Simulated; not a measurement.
**EuMg₂Bi₂, explained**

**What was measured.** A measured cell of trigonal EuMg2Bi2 (space group P-3m1) at 173 K, from the Crystallography Open Database (2011, doi:10.1021/ic2016808), has a, c = 4.772, 7.837 Å and 30.90 Å³/atom.

Computed with an electronic-structure code (plane waves, PAW, 420 eV cutoff): PBE+U (U_eff = 6 eV on Eu 4f), scalar-relativistic, collinear spin, 6×6×4 k-mesh, Gaussian smearing of 0.05 eV. The datasets are the program's generated set soft_2.

The chain of runs began from a measured cell (COD), expanded in volume.

The relaxed structure (symmetry read at 0.01 Å). Symmetry: P-3m1, No. 164, trigonal system. The conventional cell has a = 4.845 Å, b = 4.845 Å, c = 7.913 Å, α = 90.00°, β = 90.00°, γ = 120.00°. Eu (site symmetry -3m) is surrounded by 6 Bi at 3.42 Å. Around Mg (site symmetry 3m) lie 4 Bi at 2.96 to 2.99 Å. Bi (site symmetry 3m) is surrounded by 4 Mg at 2.96 to 2.99 Å. (Neighbours are counted to 15 % beyond the shortest distance.)

Results at this level of theory:

```
Volume                                       : 32.17 Å³/atom
Band gap                                     : 0.19 eV
Smallest direct gap                          : 0.19 eV (over both spins)
Magnetic state                               : ferromagnetic (the only order tried)
Site spin moments                            : Eu 6.96 μB
Spin moment of the cell                      : 7.00 μB
Bader charges                                : Eu 1.24; Mg 1.42; Bi -2.04 e
f electrons (orthogonalised atomic orbitals) : Eu 7.00
Bulk modulus (Birch–Murnaghan)               : 34 GPa
Pressure derivative B0′                      : 4.4
Shear modulus (Hill)                         : 22 GPa
Young's modulus                              : 55 GPa
Poisson's ratio                              : 0.23
Elastically stable                           : yes
```

Formal charges Eu²⁺, Mg²⁺, Bi³⁻ leave Eu²⁺ with an open 4f⁷ shell. A part-filled shell gives a gap only if something splits it: here on each such atom exchange fills one spin channel and leaves the other empty, so the half-filled shell acts almost as a closed one, and the gap is 0.19 eV.

Hund's first rule gives Eu²⁺ with 7 f electrons 7 unpaired spins, a spin moment of 7 μB; the run has 6.96 μB on Eu (atomic spheres) and 7.00 f electrons on orthogonalised orbitals. The moment is close to the ion's, so in this run the shell is localised and nearly fully polarised.

Q: How ionic is it?

A: Bader charges against formal ones: Eu +1.24 (+2), Mg +1.42 (+2), Bi −2.04 (−3). The cations give up 68 % of the formal charge; Bader charges stay under formal ones because the anions' density reaches into the cations' basins.

Q: How stiff is it, in energy terms?

A: B0·V0 = 33.8 GPa × 32.17 Å³ = 6.79 eV/atom sets the scale: near the minimum ΔE ≈ ½ B0 V0 x², with x = V/V0 − 1, and a pressure of 0.3 GPa squeezes the volume by about 1 %. At the ends of the curve: x = −5.5 % predicts 10.3 meV/atom and the run gives 11.4; x = +10.0 % predicts 33.9 meV/atom and the run gives 28.5. Compression costs more and expansion less than the parabola says, since the crystal stiffens as it shrinks; B0′ measures that.

Q: Which Debye temperature follows from the elastic moduli?

A: K = 34 GPa and G = 22 GPa (Hill). With a density of 6.386 g/cm³ (mean mass 123.7 u, 32.17 Å³/atom), K = 34.0 and G = 22.37 GPa from the unrounded constants, v_l = √((K + 4G/3)/ρ) = 3160 m/s and v_t = √(G/ρ) = 1870 m/s. The mean [(1/v_l³ + 2/v_t³)/3]^(−1/3) is 2070 m/s, and θ_D = (ħ/k_B)(6π²/V)^(1/3) v_m ≈ 190 K, with V the volume an atom.

**Against experiment.** PBE+U gives 4.845, 7.913 Å and 32.17 Å³/atom, +4.1 % in volume (+1.3 % in length) from the database's cell. PBE tends to overestimate volumes, and a Hubbard U, which takes the open shell out of the bonding, usually adds to that. Spin–orbit coupling, left out, also moves the volume of such heavy elements' compounds.

For elements this heavy, spin–orbit coupling would shift levels and gaps; it isn't included here. The run wasn't fully tested for a lower electronic state. Site moments are of spin, integrated over atomic spheres. Spin–orbit coupling shifts the heavy anion's p levels by more than this gap and may close it. No antiparallel order was tried.

Run times: 9 of the runs behind this (inputs of 5 atoms) took 26 s to 3.1 min of wall time each (median 29 s), on 4 threads of Arm Neoverse V2. For example: PBE+U fixed-volume relaxation (7 runs), 26 to 31 s each; PBE+U elastic-constant run, 3.1 min. Launch command: `dft run input.yaml --threads 4 --pin off --max-ram 7168MiB --backend cpu --events-out ev --progress --plain --runs-dir out`. The times give a sense of scale, and aren't a controlled comparison. The hosts were shared, and the program was a development build.
